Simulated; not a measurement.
# SiO2 (Ima2): a series of runs

One crystal, SiO2, is run at these levels: LDA, r2SCAN, PBE; tasks: relaxation of cell and atoms, single point.

All numbers are computed with an electronic-structure code; they aren't measurements. Logs are shortened: lines on timing, memory, paths and dates and some standing lists are left out, and cuts for length are marked.

## Step 1: Starting point

It takes space group Ima2 (No. 46, orthorhombic). The conventional cell has a = 10.217 Å, b = 7.958 Å, c = 4.957 Å, α = 90.00°, β = 90.00°, γ = 90.00°. Si (site symmetry 1) has 4 O at 1.61 to 1.62 Å as nearest neighbours. O (site symmetry 2) has 2 Si at 1.61 Å as nearest neighbours. O (site symmetry m) has 2 Si at 1.62 Å as nearest neighbours. O (site symmetry 1) is surrounded by 2 Si at 1.62 Å.

## Step 2: Relaxation of cell and atoms, LDA

input.yaml reads:

```yaml
crystal:
  lattice:
    - [-5.1085, 3.97895, 2.47825]
    - [5.1085, -3.97895, 2.47825]
    - [5.1085, 3.97895, -2.47825]
  atoms:
    - { symbol: Si, position: [0.1434, 0.89817, 0.04157] }
    - { symbol: Si, position: [0.8566, 0.10183, 0.95843] }
    - { symbol: Si, position: [0.1434, 0.60183, 0.74523] }
    - { symbol: Si, position: [0.8566, 0.39817, 0.25477] }
    - { symbol: O, position: [0.90569, 0.90569, 0.0] }
    - { symbol: O, position: [0.90569, 0.40569, 0.5] }
    - { symbol: O, position: [0.0339, 0.70843, 0.82547] }
    - { symbol: O, position: [0.88296, 0.20843, 0.17453] }
    - { symbol: O, position: [0.12464, 0.7359, 0.23008] }
    - { symbol: O, position: [0.50582, 0.89456, 0.76992] }
    - { symbol: O, position: [0.12464, 0.39456, 0.88874] }
    - { symbol: O, position: [0.50582, 0.2359, 0.11126] }
hamiltonian:
  xc: lda
  pseudopotentials: { kind: paw }
kpoints:
  mp_grid: { grid: [6, 6, 6] }
scf:
  occupations: { method: fermi_dirac, width: 0.05 }
output:
  forces: true
  stress: true
  eigenvalues: true
relax:
  f_tol: 0.01
  max_steps: 40
  cell: { stress_tol: 0.05 }
```

Potentials or basis: built-in PAW.

On the command line:

```bash
$ dft run input.yaml --threads 4 --pin off --max-ram 11264MiB --backend cpu --events-out ev --progress --plain --runs-dir out
```

The log of the run:

```text
Warning: RAYON_NUM_THREADS=4 ignored (pool sized by the plan → 4); use --threads N
Engine: dft, aarch64-unknown-linux-gnu
Pseudopotentials: kind: paw
Pseudopotential: Si, paw, valence charge 4, recommended cutoff 420 eV (normal), Si.paw
Pseudopotential: O, paw, valence charge 6, recommended cutoff 420 eV (normal), O.paw
Functional definition: SPW92
  exchange = slater_x
  correlation = pw_c
Crystal: 12 atoms, lattice volume = 201.496 Å³
Basis set: ecut = 420 eV, 3965 PW (Γ)
Bands: 44, of which v1, the nominal top of the filled ones, is band 32 counted from 1 (31 counted from 0)
Symmetry: 4 space group operations
Space group: Ima2 (ITA 46), of the structure as read, at distance tolerance 5.9e-5 Å
k-points: 46 of 216 (time reversal used)
Non-local potential: Si, projectors of the file, l = 0: 2, l = 1: 2, l = 2: 2
Non-local potential: O, projectors of the file, l = 0: 2, l = 1: 2, l = 2: 1
PAW form: soft (Blöchl's): semilocal exchange-correlation on the pseudo side does not see the compensation charge
PAW frozen core: Si, regenerated for the run's functional, and the local potential with it (the file was generated under x = pbe(κ = 0.804, μ = 0.2195149727645171), c = pbe(β = 0.06672455060314922))
PAW frozen core: O, regenerated for the run's functional, and the local potential with it (the file was generated under x = pbe(κ = 0.804, μ = 0.2195149727645171), c = pbe(β = 0.06672455060314922))
PAW one-centre angular grid: Si, 110 points (default); XC on 64 Gauss nodes
PAW one-centre angular grid: O, 110 points (default); XC on 64 Gauss nodes
Initial density: superposition of atomic densities (neutral atoms: chi_scale 0, normalization atom), corrected by the library's trained network
Initial wavefunctions: pseudopotential atomic-orbital guess
Functional: x = slater, c = lda
SCF iter   1: F=—  HF=-6890.556579 eV  |F-HF|=—  |Δ(HF+E_count)|=         —  Δρ=1.13e-2  dr2=2.32e-1  ethr=1.77e-3  ⟨swp⟩=7.3  Hψ=10895  notcnv=0  defer=82
preconditioner: auto → Resta (q_TF=auto, 2.254 Å⁻¹)  ε∞=2.7  [insulator: Δε(μ)=5.512 eV  Ē_g=16.144 eV  σ=0.050 eV  W_gap=1.00  n_scr=44 (ndim 8)  ℏωp=20.9 eV  f_vac=0.319  D(μ)=0.00/eV (n_scr^D=0)  ε∞_Penn≈2.7  vacuum switching on, ρ_ref=1.9e-2 e/Å³]
SCF iter   2: F=—  HF=-6890.494740 eV  |F-HF|=—  |Δ(HF+E_count)|=   6.18e-2  Δρ=3.21e-3  dr2=7.11e-3  ethr=3.63e-4  ⟨swp⟩=2.4  Hψ=3844  notcnv=0  defer=215
SCF iter   3: F=—  HF=-6890.494089 eV  |F-HF|=—  |Δ(HF+E_count)|=   6.51e-4  Δρ=1.37e-3  dr2=2.38e-3  ethr=1.11e-5  ⟨swp⟩=2.3  Hψ=3210  notcnv=0  defer=215
SCF iter   4: F=—  HF=-6890.493808 eV  |F-HF|=—  |Δ(HF+E_count)|=   2.80e-4  Δρ=5.97e-4  dr2=4.32e-4  ethr=3.71e-6  ⟨swp⟩=1.8  Hψ=1859  notcnv=0  defer=215
SCF iter   5: F=—  HF=-6890.493713 eV  |F-HF|=—  |Δ(HF+E_count)|=   9.51e-5  Δρ=1.41e-4  dr2=2.84e-5  ethr=6.74e-7  ⟨swp⟩=2.0  Hψ=2918  notcnv=0  defer=215
SCF iter   6: F=—  HF=-6890.493627 eV  |F-HF|=—  |Δ(HF+E_count)|=   8.67e-5  Δρ=1.80e-5  dr2=6.06e-7  ethr=4.44e-8  ⟨swp⟩=2.2  Hψ=2978  notcnv=0  defer=215
SCF iter   7: F=-6890.493627 eV  HF=-6890.493627 eV  |F-HF|=5.67e-9  |Δ(HF+E_count)|=   2.24e-7  Δρ=2.77e-6  dr2=1.30e-8  ethr=1.56e-10  ⟨swp⟩=13.6  Hψ=11275  notcnv=0
SCF 1 converged in 7 iterations: F = -6890.493627 eV  dr2 = 1.30e-8
relax step   1: F+E_penalty+E_count = -6890.49362690 eV  Δ(F+E_penalty+E_count) = +0.000e0 eV  max|allowed force component| = 4.468e-1 eV/Å  Δτ_max = 0.0000 Å  P = -2.282 GPa  Ω = 201.496 Å³  (7 SCF iters, dr2 threshold 1.00e-7 eV, accepted)
Crystal: 12 atoms, lattice volume = 200.597 Å³
Basis set: ecut = 420 eV, 3937 PW (Γ)
Initial density: handed on by an earlier stage of this run
Initial wavefunctions: those handed on with the density
iter 1 solved again at ethr=8.16e-6 eV; its pass at ethr=3.10e-3 eV (dr2=5.22e-3 eV) is discarded
SCF iter   1: F=—  HF=-6890.526317 eV  |F-HF|=—  |Δ(HF+E_count)|=         —  Δρ=1.78e-3  dr2=4.89e-3  ethr=8.16e-6  ⟨swp⟩=2.8  Hψ=9159  notcnv=0
[... 179 lines left out ...]
SCF iter   2: F=—  HF=-6890.611624 eV  |F-HF|=—  |Δ(HF+E_count)|=   2.43e-5  Δρ=3.64e-5  dr2=1.54e-7  ethr=9.70e-10  ⟨swp⟩=2.0  Hψ=3029  notcnv=0
SCF iter   3: F=—  HF=-6890.611641 eV  |F-HF|=—  |Δ(HF+E_count)|=   1.69e-5  Δρ=4.75e-6  dr2=2.35e-8  ethr=2.41e-10  ⟨swp⟩=2.7  Hψ=3431  notcnv=0
SCF iter   4: F=—  HF=-6890.611641 eV  |F-HF|=—  |Δ(HF+E_count)|=   7.15e-8  Δρ=4.41e-7  dr2=1.56e-10  ethr=3.67e-11  ⟨swp⟩=2.0  Hψ=3287  notcnv=0
SCF iter   5: F=-6890.611641 eV  HF=-6890.611641 eV  |F-HF|=9.09e-12  |Δ(HF+E_count)|=  4.46e-11  Δρ=1.72e-7  dr2=2.80e-11  ethr=1.00e-12  ⟨swp⟩=6.9  Hψ=7748  notcnv=0
SCF 17 converged in 5 iterations: F = -6890.611641 eV  dr2 = 2.80e-11
relax step  17: F+E_penalty+E_count = -6890.61164110 eV  Δ(F+E_penalty+E_count) = -1.232e-3 eV  max|allowed force component| = 5.421e-4 eV/Å  Δτ_max = 0.0000 Å  P = +0.002 GPa  Ω = 212.393 Å³  stress off target by 3.30e-2 GPa  SCF on the basis re-selected at this cell (its energy is not comparable with the rows above)  (5 SCF iters)
basis re-selected at this cell: Δ(F+E_penalty+E_count) = -1.232e-3 eV, ΔP = +0.002 GPa vs the last step (what re-selecting the basis moved, of the pressure what is left beyond the Pulay correction that the steps carried, after the strain that the cell walked since its last selection, with what the two solves' SCF thresholds leave and, on support functions, any second-order correction that the steps lacked; it is no measure of the basis error at this ecutwfc). This SCF's stress stands 3.30e-2 GPa from its target on what of the cell is left free (relax.cell.stress_tol is 5.00e-2 GPa) and its largest allowed force component is 5.42e-4 eV/Å (relax.f_tol is 1.00e-2 eV/Å): within both
SCF converged after 5 iterations
Free energy (F): -6890.611641 eV
Harris-Foulkes:  -6890.611641 eV  (|F-HF|=9.09e-12)
Internal energy: -6890.611641 eV  (E = F + TS)
E sigma→0 (E₀):  -6890.611641 eV
Fermi energy:    2.191053 eV
--- Per-component energies (eV) ---
  E_band       = -484.291401
  E_kinetic    = 1603.564968
  E_local      = -5960.738949  (includes V_loc(G=0)·N_el)
  E_nonlocal   = 502.564075
  E_hartree    = 2314.210972
  E_xc         = -802.858691
  E_vxc        = -939.497715  (∫ρ·V_xc dr)
  E_paw        = -3132.743013  (= ΣΔE_a)
  E_vpaw       = -318.627245  (= ΣTr[D̂ρ^β])
  E_aug_tail   = 0.021320  (compensation charges beyond the density's cutoff)
  E_ewald      = -1415.745016
  E_core_change = 1.112695  (= ΣΔE_core)
  E_smearing   = -0.000000  (= −TS)
  E_closure    = 0.000000  (closes the sum)
  Σ components = -6890.611641   (vs F -6890.611641, Δ=0.00e0)
--- Forces (eV/Å), atoms counted from 1 ---
  atom   1  Si    -0.00016267     0.00003198     0.00054183
  atom   2  Si     0.00016267    -0.00003198     0.00054183
  atom   3  Si     0.00016267     0.00003198     0.00054183
  atom   4  Si    -0.00016267    -0.00003198     0.00054183
  atom   5  O      0.00000000     0.00000000    -0.00011778
  atom   6  O      0.00000000     0.00000000    -0.00011778
  atom   7  O      0.00000000     0.00037947    -0.00004908
  atom   8  O      0.00000000    -0.00037947    -0.00004908
  atom   9  O      0.00003607     0.00023252    -0.00045908
  atom  10  O     -0.00003607    -0.00023252    -0.00045908
  atom  11  O     -0.00003607     0.00023252    -0.00045908
  atom  12  O      0.00003607    -0.00023252    -0.00045908
  max |Σ_I F_I| component: 2.72e-6 eV/Å
--- Stress (GPa, compression-positive) ---
       -0.033025       0.000000       0.000000
        0.000000       0.030713       0.000000
        0.000000       0.000000       0.007904
  P = ⅓ Tr σ = 0.0019 GPa (0.019 kbar)
--- Band table (eV; the first three rows and the last of 46) ---
  k-point 0: bands = ["-19.9124", "-18.9482", "-18.4484", "-18.3643", "-17.7982", "-17.7401", "-17.7267", "-17.7176", "-9.2917", "-8.9282", "-8.4231", "-6.3966", "-6.3050", "-6.1311", "-6.1221", "-5.6538", "-4.1828", "-3.7357", "-3.3081", "-3.1543", "-2.7677", "-2.6651", "-2.6476", "-2.5584", "-2.0603", "-2.0556", "-1.8397", "-1.8009", "-1.7364", "-1.2107", "-1.1040", "-1.0016", "4.9321", "8.0530", "8.3945", "8.4486", "8.6004", "8.8348", "8.9242", "8.9306", "9.3172", "9.3722", "9.9307", "10.1950"]
[... 3 lines left out ...]
--- Relaxed structure (13 steps of the walk, 12 accepted, 4 SCFs on fresh bases) ---
  F+E_penalty+E_count = -6890.61164110 eV   max|allowed force component| = 5.421e-4 eV/Å   (the final SCF, on the basis selected at the relaxed cell)
  cell:  # Å, volume = 212.3928 Å³
    - [-4.90566893887727, 4.256396850913942, 2.5429594643610587]
    - [4.90566893887727, -4.256396850913942, 2.5429594643610587]
    - [4.90566893887727, 4.256396850913942, -2.5429594643610587]
  atoms:
    - { symbol: Si, position: [0.14975779197572187, 0.9074527091974114, 0.05796149810151141] }
    - { symbol: Si, position: [0.8494912110958999, 0.09179629387421025, 0.9420385018984887] }
    - { symbol: Si, position: [0.14975779197572167, 0.5917962938742104, 0.7423050827783104] }
    - { symbol: Si, position: [0.8494912110959001, 0.4074527091974114, 0.25769491722168963] }
    - { symbol: O, position: [0.9379397095692168, 0.9379397095692168, -8.674056765906943e-20] }
    - { symbol: O, position: [0.937939709569217, 0.43793970956921696, 0.5] }
    - { symbol: O, position: [0.07645566957678414, 0.7262858554879241, 0.8501698140888599] }
    - { symbol: O, position: [0.8761160413990641, 0.2262858554879241, 0.14983018591113997] }
    - { symbol: O, position: [0.0773932645177901, 0.7316957681245313, 0.22798360077108415] }
    - { symbol: O, position: [0.5037121673534473, 0.8494096637467059, 0.7720163992289157] }
    - { symbol: O, position: [0.07739326451779027, 0.34940966374670596, 0.8456974963932589] }
    - { symbol: O, position: [0.5037121673534473, 0.23169576812453144, 0.15430250360674133] }
```

Run time: 2.7 min. Hardware: 4 threads of Arm Neoverse V2, shared host; peak memory 0.7 GiB.

What came out:

| Property | Result |
| --- | --- |
| Free energy | -6890.6116 eV |
| Relaxed volume | 17.70 Å³/atom |
| Relaxed cell | a = 6.975 Å, b = 6.975 Å, c = 6.975 Å, α = 90.61°, β = 104.79°, γ = 137.24° |
| Space group after relaxing (to 0.05 Å) | Ima2 (No. 46) |
| Energy gained by relaxing | 9.8 meV/atom |
| Ionic steps | 16 |
| Pressure after relaxing | 0.0 GPa |
| Band gap on the k mesh | 5.68 eV, indirect (least direct gap 5.93 eV) |

Step by step:
| step | energy change (eV) | largest force (eV/Å) | volume (Å³) |
| --- | --- | --- | --- |
| 1 | 0.0000 | 0.4468 | 201.50 |
| 2 | -0.0307 | 0.3382 | 200.60 |
| 3 | -0.0645 | 0.1205 | 200.21 |
| 4 | -0.0689 | 0.1469 | 206.34 |
| 5 | -0.0665 | 0.0261 | 207.61 |
| 6 | -0.0662 | 0.0016 | 207.71 |
| 7 | -0.1033 | 0.0033 | 207.71 |
| 8 | -0.1012 | 0.0282 | 210.09 |
| 9 | -0.0992 | 0.0084 | 210.88 |
| 10 | -0.1147 | 0.0076 | 210.88 |
| 11 | -0.1125 | 0.0034 | 211.90 |
| 12 | -0.1117 | 0.0049 | 212.16 |
| 13 | -0.1172 | 0.0051 | 212.16 |
| 14 | -0.1168 | 0.0137 | 212.39 |
| 15 | -0.1168 | 0.0006 | 212.39 |
| 16 | -0.1180 | 0.0006 | 212.39 |

Final structure:
```
Si O
1.0
    -4.90567    4.25640    2.54296
     4.90567   -4.25640    2.54296
     4.90567    4.25640   -2.54296
Si O
4 8
Direct
  0.14976 0.90745 0.05796
  0.84949 0.09180 0.94204
  0.14976 0.59180 0.74231
  0.84949 0.40745 0.25769
  0.93794 0.93794 0.00000
  0.93794 0.43794 0.50000
  0.07646 0.72629 0.85017
  0.87612 0.22629 0.14983
  0.07739 0.73170 0.22798
  0.50371 0.84941 0.77202
  0.07739 0.34941 0.84570
  0.50371 0.23170 0.15430
```

Caveat: the plane-wave basis is chosen anew once the cell has moved, so the energies of steps on either side of that aren't comparable; the pressure holds a Pulay correction of +0.6 GPa for the finite cutoff; the PAW data sets come from PBE, with cores solved anew for the run's functional, which leaves a small shift of forces and pressure.

## Step 3: Relaxation of cell and atoms, r2SCAN

Changes to input.yaml since step 2:

```diff
@@ -19,3 +19,3 @@
 hamiltonian:
-  xc: lda
+  xc: r2scan
   pseudopotentials: { kind: paw }
```

Potentials or basis: built-in PAW.

On the command line:

```bash
$ dft run input.yaml --threads 4 --pin off --max-ram 11264MiB --backend cpu --events-out ev --progress --plain --runs-dir out
```

Run time: 3.2 min. Hardware: 4 threads of Arm Neoverse V2, shared host; peak memory 1.3 GiB.

Results (log left out):

```yaml
Free_energy: -7120.1836 eV
Relaxed_volume: 17.87 Å³/atom
Relaxed_cell: a = 6.997 Å, b = 6.997 Å, c = 6.997 Å, α = 90.63°, β = 104.77°, γ = 137.23°
Space_group_after_relaxing_to_0.05_Å: Ima2 (No. 46)
Energy_gained_by_relaxing: 9.6 meV/atom
Ionic_steps: 9
Pressure_after_relaxing: 0.0 GPa
Band_gap_on_the_k_mesh: 6.45 eV, indirect (least direct gap 6.70 eV)
```

The path:
```tsv
step	energy change (eV)	largest force (eV/Å)	volume (Å³)
1	0.0000	0.3979	201.50
2	-0.0185	0.3240	201.76
3	-0.0783	0.1574	207.29
4	-0.1079	0.1062	213.00
5	-0.1120	0.0304	214.03
6	-0.1127	0.0190	214.25
7	-0.1127	0.0101	214.54
8	-0.1128	0.0004	214.50
9	-0.1157	0.0004	214.50
```

Final structure:
```xyz
12
Lattice="-4.9205 4.2710 2.5517 4.9205 -4.2710 2.5517 4.9205 4.2710 -2.5517" Properties=species:S:1:pos:R:3 pbc="T T T"
Si    4.0140   -2.9888    2.5498
Si    0.9065    7.2597   -0.0020
Si    5.8270    1.2822   -0.0020
Si   -0.9065    2.9888    2.5498
O     0.0000    0.0000    4.7869
O     0.0000    4.2710    2.2352
O     7.3807    0.8566   -0.1204
O    -2.4602    3.4143    2.4313
O     4.3400   -1.8213    1.4824
O     5.5009    1.8213    1.4824
O     5.5009    2.4497   -1.0693
O    -0.5805    1.8213    1.4824
```

Levels at points of the mesh, in eV from the valence-band top:
```tsv
k point	band 29	band 30	band 31	band 32	band 33	band 34	band 35	band 36
(0.00, 0.00, 0.00)	-0.96	-0.46	-0.36	-0.24	6.45	9.63	9.97	10.21
(0.00, 0.00, -0.50)	-0.48	-0.41	-0.30	-0.09	7.50	7.97	10.09	10.15
(0.00, -0.50, 0.00)	-0.87	-0.87	-0.17	-0.17	8.77	8.77	9.96	9.96
(0.00, -0.50, -0.50)	-0.84	-0.76	-0.50	0.00	8.79	9.00	9.51	9.81
(-0.50, -0.50, -0.50)	-0.47	-0.41	-0.02	-0.02	8.38	8.54	8.88	9.04
```

Caveat: the plane-wave basis is chosen anew once the cell has moved, so the energies of steps on either side of that aren't comparable; the PAW data sets come from PBE, with cores solved anew for the run's functional, which leaves a small shift of forces and pressure. Zero-point motion and thermal expansion aren't in these numbers.

## Step 4: Single point, PBE

Changes to input.yaml since step 3:

```diff
@@ -19,3 +19,3 @@
 hamiltonian:
-  xc: r2scan
+  xc: pbe
   pseudopotentials: { kind: paw }
@@ -25,2 +25,4 @@
   occupations: { method: fermi_dirac, width: 0.05 }
+basis:
+  ecutwfc: "300 eV"
 output:
@@ -29,5 +31 @@
   eigenvalues: true
-relax:
-  f_tol: 0.01
-  max_steps: 40
-  cell: { stress_tol: 0.05 }
```

On the command line:

```bash
$ dft run input.yaml --threads 4 --pin off --max-ram 11264MiB --backend cpu --events-out ev --progress --plain --runs-dir out
```

Run time: 5 s. Hardware: 4 threads of Arm Neoverse V2, shared host; peak memory 0.49 GiB.

It converged, with:

- Free energy: -7092.4963 eV
- Pressure: 2.9 GPa
- Largest force: 0.401 eV/Å
- Band gap on the k mesh: 5.70 eV, indirect (least direct gap 5.97 eV)

Forces in eV/Å, atoms in the order of the input:
```
Si   0.167 -0.107  0.034
Si  -0.167  0.107  0.034
Si  -0.167 -0.107  0.034
Si   0.167  0.107  0.034
O    0.000  0.000  0.100
O    0.000  0.000  0.100
O    0.000 -0.370 -0.154
O    0.000  0.370 -0.154
O    0.148  0.122 -0.007
O   -0.148 -0.122 -0.007
O   -0.148  0.122 -0.007
O    0.148 -0.122 -0.007
```

Stress tensor (GPa, compression positive):
```
2.86 0.00 0.00
0.00 3.28 0.00
0.00 0.00 2.45
```

Levels at points of the mesh, in eV from the valence-band top:
```
              k point  band 29  band 30  band 31  band 32  band 33  band 34  band 35  band 36
   (0.00, 0.00, 0.00)    -0.85    -0.69    -0.43    -0.27     5.70     9.11     9.27     9.35
  (0.00, 0.00, -0.50)    -0.72    -0.70    -0.32    -0.18     6.81     7.33     9.12     9.33
  (0.00, -0.50, 0.00)    -0.89    -0.89    -0.16    -0.16     8.06     8.06     9.09     9.09
 (0.00, -0.50, -0.50)    -0.93    -0.76    -0.46     0.00     7.94     8.67     8.89     8.94
(-0.50, -0.50, -0.50)    -0.98    -0.58    -0.09    -0.08     7.59     7.68     8.30     8.57
```

Caveat: the pressure holds a Pulay correction of +17.4 GPa for the finite cutoff; the cutoff lies under the one recommended for these potentials.

## Step 5: Single point, PBE

Changes to input.yaml since step 4:

```diff
@@ -22,7 +22,5 @@
 kpoints:
-  mp_grid: { grid: [6, 6, 6] }
+  mp_grid: { grid: [4, 4, 4] }
 scf:
   occupations: { method: fermi_dirac, width: 0.05 }
-basis:
-  ecutwfc: "300 eV"
 output:
```

On the command line:

```bash
$ dft run input.yaml --threads 4 --pin off --max-ram 11264MiB --backend cpu --events-out ev --progress --plain --runs-dir out
```

Run time: 3.1 s. Hardware: 4 threads of Arm Neoverse V2, shared host; peak memory 0.54 GiB.

It converged, with:

```yaml
Free_energy: -7096.1511 eV
Pressure: 3.0 GPa
Largest_force: 0.410 eV/Å
Band_gap_on_the_k_mesh: 5.73 eV, indirect (least direct gap 6.01 eV)
```

Forces on the atoms (eV/Å):
```
Si   0.172 -0.112  0.030
Si  -0.172  0.112  0.030
Si  -0.172 -0.112  0.030
Si   0.172  0.112  0.030
O    0.000  0.000  0.115
O    0.000  0.000  0.115
O    0.000 -0.378 -0.157
O    0.000  0.378 -0.157
O    0.153  0.116 -0.009
O   -0.153 -0.116 -0.009
O   -0.153  0.116 -0.009
O    0.153 -0.116 -0.009
```

Stress tensor (GPa, compression positive):
```
2.98 0.00 0.00
0.00 3.41 0.00
0.00 0.00 2.57
```

Levels at points of the mesh, in eV from the valence-band top:
```csv
k point,band 29,band 30,band 31,band 32,band 33,band 34,band 35,band 36
"(0.00, 0.00, 0.00)",-0.85,-0.70,-0.44,-0.28,5.73,9.12,9.29,9.35
"(0.00, 0.00, -0.50)",-0.71,-0.70,-0.31,-0.18,6.85,7.35,9.14,9.33
"(0.00, -0.50, 0.00)",-0.89,-0.89,-0.16,-0.16,8.09,8.09,9.10,9.10
"(0.00, -0.50, -0.50)",-0.92,-0.77,-0.46,0.00,7.97,8.68,8.91,8.95
"(-0.50, -0.50, -0.50)",-0.98,-0.58,-0.10,-0.09,7.63,7.70,8.31,8.60
```

Caveat: the pressure holds a Pulay correction of +0.5 GPa for the finite cutoff. A k mesh can miss the band edges.

## Step 6: Summary

| task | level | cell | k mesh | cutoff (eV) | gap on the mesh (eV) | pressure (GPa) | relaxed volume (Å³/atom) | largest force (eV/Å) |
| --- | --- | --- | --- | --- | --- | --- | --- | --- |
| relaxation of cell and atoms | LDA | relaxed | 6 × 6 × 6 | 420 | 5.68 | 0.0 | 17.70 | - |
| relaxation of cell and atoms | r2SCAN | relaxed | 6 × 6 × 6 | 500 | 6.45 | 0.0 | 17.87 | - |
| single point | PBE | as given | 6 × 6 × 6 | 300 | 5.70 | 2.9 | - | 0.40 |
| single point | PBE | as given | 4 × 4 × 4 | 420 | 5.73 | 3.0 | - | 0.41 |

Alike in all rows: potentials or basis built-in PAW; no spin polarisation; smearing fermi-dirac 0.05 eV.

Caveats: the plane-wave basis is chosen anew once the cell has moved, so the energies of steps on either side of that aren't comparable (some runs); the PAW data sets come from PBE, with cores solved anew for the run's functional, which leaves a small shift of forces and pressure (some runs); the pressure holds a Pulay correction of +17.4 GPa for the finite cutoff (some runs); the cutoff lies under the one recommended for these potentials (some runs).

Total energies depend on the potentials used, so only differences within one code and one set of settings carry meaning.
